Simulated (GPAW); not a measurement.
# EuS (Fm-3m) in GPAW: notebook

One crystal, EuS, is run at these levels: PBE; tasks: single point.

All numbers are computed with GPAW 26.7.0; they aren't measurements. Logs are shortened: lines on timing, memory, paths and dates and some standing lists are left out, and cuts for length are marked. The log counts tension as positive stress, the text compression.

**The experiment to reproduce.**

From “Crystal-field mediated electronic transitions of EuS up to 35 GPa”, 2022, pmc:8786971, for a powder of EuS at 300 K: band gap 1.72 eV (optical).

The runs below are set against these values where they give the same quantity.

## Step 1: The crystal as given

Symmetry: Fm-3m, No. 225, cubic system. Conventional cell: a = 5.957 Å, b = 5.957 Å, c = 5.957 Å, α = 90.00°, β = 90.00°, γ = 90.00°. Around Eu (site symmetry m-3m) lie 6 S at 2.98 Å. Around S (site symmetry m-3m) lie 6 Eu at 2.98 Å.

## Step 2: Single point, PBE, collinear spin, ferromagnetic start

Input file run.py:

```python
from ase.dft.bandgap import bandgap
from ase.io import read, write
from ase.units import GPa
from gpaw import GPAW, PW

atoms = read('POSCAR')
atoms.set_initial_magnetic_moments([7.0, 0.0])

calc = GPAW(mode=PW(800),
            xc='PBE',
            kpts={'size': (8, 8, 8), 'gamma': True},
            occupations={'name': 'methfessel-paxton', 'order': 0, 'width': 0.026000000000000002},
            nbands=25,
            convergence={'density': 1e-05, 'energy': 1e-05},
            maxiter=150,
            txt='gpaw.txt')
atoms.calc = calc
energy = atoms.get_potential_energy()
forces = atoms.get_forces()
stress = atoms.get_stress()
calc.write('gs.gpw')
write('result.traj', atoms)
print(f'Energy: {energy:.6f} eV')
print('Forces (eV/A):')
print(forces.round(4))
print('Stress (GPa):', (stress / GPa).round(3))
print('Moments:', calc.get_magnetic_moments().round(3))
print('Fermi level:', round(calc.get_fermi_level(), 4), 'eV')
print(f'Gap: {bandgap(calc)[0]:.4f} eV, direct: {bandgap(calc, direct=True)[0]:.4f} eV')
```

Input file POSCAR:

```
EuS
1.0
    0.0000000000      2.9785000000      2.9785000000
    2.9785000000      0.0000000000      2.9785000000
    2.9785000000      2.9785000000      0.0000000000
Eu S
1 1
Direct
    0.0000000000      0.0000000000      0.0000000000
    0.5000000000      0.5000000000      0.5000000000
```

Potentials or basis: GPAW PAW data sets (gpaw-data 1.2.1), pw.

On the command line:

```bash
$ OMP_NUM_THREADS=1 python run.py
```

gpaw.txt:

```text
__  _  _
 | _ |_)|_||  |
 |__||  | ||/\| - 26.7.0

Input parameters:
  mode=PW(ecut=800.0),
  convergence={'density': 1e-05, 'energy': 1e-05},
  kpts=MonkhorstPack(size=(8, 8, 8), gamma=True),
  maxiter=150,
  nbands=25,
  occupations=Occupations(name='methfessel-paxton', order=0, width=0.026000000000000002),
  xc=XC(name='PBE')

Diagonalizing LCAO Hamiltonian
Converting LCAO to pw mode

                S

       Eu

Atoms  # Å, Bohr magnetons
|   | symbol |        x |        y |        z |    initial magnetic moments |
|---|--------|----------|----------|----------|-----------------------------|
| 0 |     Eu | 0.000000 | 0.000000 | 0.000000 | ( 0.0000,  0.0000,  7.0000) |
| 1 |      S | 2.978500 | 2.978500 | 2.978500 | ( 0.0000,  0.0000,  0.0000) |

Unit cell  # Å
| periodic |        x |        y |        z |  lengths |    angles |
|----------|----------|----------|----------|----------|-----------|
|      yes | 0.000000 | 2.978500 | 2.978500 | 4.212235 | 60.000000 |
|      yes | 2.978500 | 0.000000 | 2.978500 | 4.212235 | 60.000000 |
|      yes | 2.978500 | 2.978500 | 0.000000 | 4.212235 | 60.000000 |

Number of symmetries: 48
Symmetry operations  # r_c * U_cc + t_c -> r_c
|    | kind |            matrix            |
|----|------|------------------------------|
|  0 |  σ   |  1, 0, 0,  1, 0,-1,  1,-1, 0 |
|  1 |  C2  |  1, 0, 0,  1,-1, 0,  1, 0,-1 |
|  2 |  E   |  1, 0, 0,  0, 1, 0,  0, 0, 1 |
|  3 |  σ   |  1, 0, 0,  0, 0, 1,  0, 1, 0 |
|  4 |  C4  |  1, 0,-1,  1, 0, 0,  1,-1, 0 |
|  5 |  S6  |  1, 0,-1,  1,-1, 0,  1, 0, 0 |
|  6 |  σ   |  1, 0,-1,  0, 1,-1,  0, 0,-1 |
|  7 |  C3  |  1, 0,-1,  0, 0,-1,  0, 1,-1 |
|  8 |  S6  |  1,-1, 0,  1, 0, 0,  1, 0,-1 |
|  9 |  C4  |  1,-1, 0,  1, 0,-1,  1, 0, 0 |
| 10 |  C3  |  1,-1, 0,  0,-1, 1,  0,-1, 0 |
| 11 |  σ   |  1,-1, 0,  0,-1, 0,  0,-1, 1 |
| 12 |  σ   |  0, 1, 0,  1, 0, 0,  0, 0, 1 |
| 13 |  C4  |  0, 1, 0,  0, 1,-1, -1, 1, 0 |
| 14 |  C3  |  0, 1, 0,  0, 0, 1,  1, 0, 0 |
| 15 |  S6  |  0, 1, 0, -1, 1, 0,  0, 1,-1 |
| 16 |  C2  |  0, 1,-1,  1, 0,-1,  0, 0,-1 |
| 17 |  σ   |  0, 1,-1,  0, 1, 0, -1, 1, 0 |
| 18 |  S4  |  0, 1,-1,  0, 0,-1,  1, 0,-1 |
| 19 |  C4  |  0, 1,-1, -1, 1, 0,  0, 1, 0 |
| 20 |  C3  |  0, 0, 1,  1, 0, 0,  0, 1, 0 |
| 21 |  σ   |  0, 0, 1,  0, 1, 0,  1, 0, 0 |
| 22 |  S6  |  0, 0, 1,  0,-1, 1, -1, 0, 1 |
| 23 |  C4  |  0, 0, 1, -1, 0, 1,  0,-1, 1 |
| 24 |  S4  |  0, 0,-1,  1, 0,-1,  0, 1,-1 |
| 25 |  C3  |  0, 0,-1,  0, 1,-1,  1, 0,-1 |
| 26 |  C2  |  0, 0,-1,  0,-1, 0, -1, 0, 0 |
| 27 |  S6  |  0, 0,-1, -1, 0, 0,  0,-1, 0 |
| 28 |  S4  |  0,-1, 1,  1,-1, 0,  0,-1, 0 |
| 29 |  C4  |  0,-1, 1,  0, 0, 1, -1, 0, 1 |
| 30 |  C2  |  0,-1, 1,  0,-1, 0,  1,-1, 0 |
| 31 |  σ   |  0,-1, 1, -1, 0, 1,  0, 0, 1 |
| 32 |  C3  |  0,-1, 0,  1,-1, 0,  0,-1, 1 |
| 33 |  S6  |  0,-1, 0,  0, 0,-1, -1, 0, 0 |
| 34 |  S4  |  0,-1, 0,  0,-1, 1,  1,-1, 0 |
| 35 |  C2  |  0,-1, 0, -1, 0, 0,  0, 0,-1 |
| 36 |  C2  | -1, 1, 0,  0, 1, 0,  0, 1,-1 |
| 37 |  S6  | -1, 1, 0,  0, 1,-1,  0, 1, 0 |
| 38 |  S4  | -1, 1, 0, -1, 0, 1, -1, 0, 0 |
| 39 |  C3  | -1, 1, 0, -1, 0, 0, -1, 0, 1 |
| 40 |  S6  | -1, 0, 1,  0, 0, 1,  0,-1, 1 |
| 41 |  C2  | -1, 0, 1,  0,-1, 1,  0, 0, 1 |
[... 106 lines left out ...]

eigensolver:
  PPCG
  Converge bands: occupied
  niter=2

density mixing:
  MSR1-Mixer
  Pratt-step length: 0.05
  Maximum mixing coefficient: 0.75
  Old densities: 10
  SVD Regularization: 0.005
  Good broyden scale: 1.0
  Trust region scale: 1.0
  Backstep threshold: 4.0
  History deletion threshold: 6.0
  Fourier metric: weight=20.0, sigma=0.015

occupation numbers:
  Methfessel-Paxton:
    width: 0.0260  # eV
    order: 0

poisson solver:
  ecut: 6400.0  # eV

xc functional:
  name: PBE with 2 nearest neighbor stencil

convergence criteria:
- Maximum integral of absolute [dens]ity change: 1e-05 electrons / valence electron
- Maximum [total energy] change in last 3 cyles: 1e-05 eV / valence electron
- Maximum integral of absolute [eigenst]ate change: 4e-08 eV^2 / valence electron
maximum number of iterations: 150

SCF iterations
|iter     | |      energy | eigst |  dens |  magmom |
|---------|-|-------------|-------|-------|---------|
|iter:   1| |  -19.347086 | -0.47 |       |  +7.0100|
|iter:   2| |  -18.613688 | -1.64 | -0.86 |  +6.9733|
|iter:   3| |  -18.449969 | -2.36 | -1.16 |  +6.9646|
|iter:   4| |  -18.357575 | -1.89 | -1.30 |  +6.9644|
|iter:   5| |  -18.355663 | -3.65 | -1.40 |  +6.9600|
|iter:   6| |  -18.345151 | -2.84 | -1.51 |  +6.9543|
|iter:   7| |  -18.358333 | -2.90 | -1.88 |  +6.9758|
|iter:   8| |  -18.350761 | -3.64 | -1.89 |  +6.9956|
|iter:   9| |  -18.349019 | -3.84 | -2.24 |  +7.0028|
|iter:  10| |  -18.348976 | -5.33 | -2.84 |  +6.9981|
|iter:  11| |  -18.348954c| -5.54 | -3.05 |  +6.9899|
|iter:  12| |  -18.348953c| -6.54 | -3.77 |  +6.9886|
|iter:  13| |  -18.348953c| -7.60c| -4.25 |  +6.9884|
|iter:  14| |  -18.348953c| -7.71c| -4.74 |  +6.9883|
|iter:  15| |  -18.348953c| -8.49c| -5.24c|  +6.9883|

Converged in 15 steps
Energy contributions relative to reference atoms: (reference = -305938.431509)

Energy contributions:
  Kinetic:          15.607652
  Coulomb:         -14.968797
  Zero:              0.140837
  External:          0.000000
  Xc:              -19.128513
  Entropy:          -0.000265
  Spinorbit:         0.000000
  ----------------------------
  Free energy:     -18.349086
  Extrapolated:    -18.348953

dipole moment: (-33.017469, -33.017469, -33.017469)  # |e|*Ang

Total magnetic moment: (0.000000, 0.000000, 6.988280)

Local magnetic moments
|        x |        y |         z |
|----------|----------|-----------|
| 0.000000 | 0.000000 |  6.618214 |  # Eu   0
| 0.000000 | 0.000000 | -0.059088 |  # S    1

Fermi level: 8.006
Eigenvalues  # (at kpt = [0.000, 0.000, 0.000])
| band index |      eig [eV] | occ [0-1] |      eig [eV] | occ [0-1] |
|------------|---------------|-----------|---------------|-----------|
|          0 |       -33.396 |     1.000 |       -30.306 |     1.000 |
|        ... |               |           |               |           |
|          2 |       -12.116 |     1.000 |        -9.810 |     1.000 |
|          3 |       -12.116 |     1.000 |        -9.810 |     1.000 |
|          4 |        -5.429 |     1.000 |        -5.421 |     1.000 |
|          5 |         5.289 |     1.000 |         5.435 |     1.000 |
|          6 |         5.289 |     1.000 |         5.435 |     1.000 |
|          7 |         5.289 |     1.000 |         5.435 |     1.000 |
[... 8 lines left out ...]
|         16 |         9.150 |     0.000 |        12.559 |     0.000 |
|         17 |         9.150 |     0.000 |        12.559 |     0.000 |
|        ... |               |           |               |           |
|         24 |        20.568 |     0.000 |        21.310 |     0.000 |

No gap
No difference between direct/indirect transitions

Forces  # eV/Ang
|        x |       y |       z |
|----------|---------|---------|
| -0.00000 | 0.00000 | 0.00000 |  # Eu   0
| -0.00000 | 0.00000 | 0.00000 |  # S    1

Stress tensor  # eV/Ang^3
|         x |         y |         z |
|-----------|-----------|-----------|
|  0.014906 | -0.000000 | -0.000000 |
| -0.000000 |  0.014906 | -0.000000 |
| -0.000000 | -0.000000 |  0.014906 |

# Writing to gs.gpw (mode='')
```

It took 2.1 min on 1 thread of Arm Neoverse V1, shared host; peak memory 0.28 GiB.

Results:

* Free energy: -18.3491 eV
* Pressure: -2.4 GPa
* Band gap on the k mesh: none (metal or under the smearing width)
* Net moment: 6.99 μB per cell
* Site moments: Eu +6.62; S -0.06 μB

Caveat: one-centre terms of the f shell are cut off; spin-orbit coupling is left out, which moves the levels of the heavy elements; a cell with one magnetic atom can't hold antiferromagnetic order, which such compounds often take; without U or exact exchange the f levels are misplaced, which can close gaps and shift moments and volumes. The state reached can hang on the start; a lower one may exist.

[end of part 1 of 2]
